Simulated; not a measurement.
ZnSe, 8 atoms in the cell. The cell holds a slab with vacuum, 8 atoms: a = 3.980 Å, b = 3.980 Å, c = 25.546 Å, α = 90.00°, β = 90.00°, γ = 120.00°.  The cell isn't the ideal one: the (0 0 1) slab of ZnSe, cut from the database cell, not relaxed.

| Item | Value |
| --- | --- |
| Program | unnamed code |
| Task | single point |
| Functional | PBE |
| Potentials or basis | built-in PAW |
| Cutoff | 420 eV (not typed: the program's choice for these potentials) |
| k mesh | 8 × 8 × 1 |
| Occupations | fermi-dirac, width 0.05 eV |
| Spin | no spin polarisation |
| Boundary along the surface normal | dipole_correction |
| Miller | [0, 0, 1] |
| Bulk formula | ZnSe |

Potentials or basis: built-in PAW.

The run is started by

```bash
$ dft run input.yaml --threads 4 --pin off --max-ram 11264MiB --backend cpu --events-out ev --progress --plain --runs-dir out
```

Hardware: 4 threads of Arm Neoverse V1 (shared host).

Task: How long does it take, and how much memory?

Result: It took 11 s on 4 threads of Arm Neoverse V1 (shared host), peak memory 0.88 GiB. Counts: scf iterations 16, plane waves 6889, k points 10, bands 68.
